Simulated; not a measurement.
Input for the program (plane-wave DFT), CaGaSi:

```yaml
crystal:
  lattice:
    - [4.1079182483, 0.0, 0.0]
    - [-2.0539591241, 3.5575615597, 0.0]
    - [0.0, 0.0, 4.40848383]
  atoms:
    - { symbol: Ca, position: [0.6666666667, 0.3333333333, 0.0] }
    - { symbol: Ga, position: [0.0, 0.0, 0.5] }
    - { symbol: Si, position: [0.3333333333, 0.6666666667, 0.5] }
basis:
  ecutwfc: 340
kpoints:
  mp_grid: { grid: [1, 1, 2], shift: [0.25, 0.25, 0.25] }
hamiltonian:
  xc: pbe
  dispersion: d3bjatm
  pseudopotentials: { kind: paw, source: dft }
scf:
  occupations: { method: tetrahedron }
  convergence: { dr2_threshold: "1e-13 eV" }
output:
  forces: true
  stress: true
  eigenvalues: true
```

Command:

```bash
dft run input.yaml --threads 1 --pin off --max-ram 1331MiB --backend cpu --events-out ev --progress --plain --runs-dir out
```

Output, shortened (HF is the Harris–Foulkes energy, dr2 the density residual in eV):

```text
Warning: output.forces, output.stress, relax.cell or npt_langevin: where a Kohn–Sham band that disperses or a degenerate level is filled in part under the method tetrahedron, the forces or the stress that this run publishes need not agree with its energy (scf.occupations.method in the input reference, under Limitations); prefer a smearing scheme for the forces or the stress
Warning: basis.ecutwfc = 340 eV is below the records' recommended 1020 eV, and the density's cutoff is lower with it unless basis.ecutrho_ratio is high enough to keep the records' density cutoff: compare with a run at a higher cutoff
Warning: crystal.symmetry: narrowed to the stabiliser of the k-point mesh — unitary ops 12 → 2; excluded 10 operations that carry the 1×1×2 mesh (shift [0.25, 0.25, 0.25]) neither onto itself nor onto its reverse (the run samples exactly the mesh kpoints.mp_grid names, as under crystal.symmetry.detect: false, and its converged state has the mesh's symmetry, not the crystal's …
band count auto-derived: 23 (N_el = 35.0; filled up to band 18; 22 by the electrons, moments and atoms)
Pseudopotential: Ca, paw, valence charge 10, recommended cutoff 520 eV (normal)
Pseudopotential: Ga, paw, valence charge 21, recommended cutoff 1020 eV (normal)
Pseudopotential: Si, paw, valence charge 4, recommended cutoff 460 eV (normal)
Crystal: 3 atoms, lattice volume = 64.426 Å³
Basis set: ecut = 340 eV, 901 PW (Γ), exchange–correlation on 60×60×60 points (8 copies of the dense FFT grid, shifted against one another)
Bands: 23, of which v1, the nominal top of the filled ones, is band 18 counted from 1 (17 counted from 0)
Symmetry: 2 space group operations
k-points: 2
Initial density: superposition of atomic densities
SCF iter   1: HF=-10716.548098 eV  Δρ=1.65e0  dr2=1.17e3
SCF iter   2: HF=-10553.555956 eV  Δρ=3.32e-1  dr2=8.37e1
SCF iter   3: HF=-10535.665179 eV  Δρ=2.07e-1  dr2=2.92e1
SCF iter   4: HF=-10525.571312 eV  Δρ=3.67e-2  dr2=7.84e-1
   ...
SCF iter  15: HF=-10525.364903 eV  Δρ=6.95e-8  dr2=4.56e-12 (applied; sched 1.00e-12)
SCF iter  16: HF=-10525.364903 eV  Δρ=1.58e-8  dr2=2.24e-13 (applied; sched 1.00e-12)
SCF iter  17: F=-10525.364903 eV  HF=-10525.364903 eV  Δρ=5.02e-9  dr2=1.91e-14
SCF 1 converged in 17 iterations: F = -10525.364903 eV  dr2 = 1.91e-14
SCF converged after 17 iterations
Stability not checked: this state was not tested for a lower state beside it, because cold or Methfessel-Paxton smearing, or corrected tetrahedra, fill the levels in a way that the test cannot read (fill_not_monotonic; see scf.lower_state_search)
Free energy (F): -10525.364903 eV
E sigma→0 (E₀):  -10525.364903 eV
Fermi energy:    8.989065 eV
--- Forces (eV/Å), atoms counted from 1 ---
  atom   1  Ca     0.01764270    -0.01018602     0.00000000
  atom   2  Ga     0.38045804    -0.21965755     0.00000000
  atom   3  Si    -0.39809762     0.22984177     0.00000000
--- Stress (GPa, compression-positive) ---
      -15.921436       3.872575      -0.959866
        3.872575     -11.449771      -1.662537
       -0.959866      -1.662537      -2.691419
  P = ⅓ Tr σ = -10.0209 GPa (-100.209 kbar)
```

Settings here are deliberately varied, not converged.

Wall time of the runs with 3 atoms in the input: PBE+D3(BJ)+ATM single point, 2.7 s; PBE single point, 5.7 s. They ran on one thread (processor not recorded). The times give a sense of scale, and aren't a controlled comparison. The program was a development build.
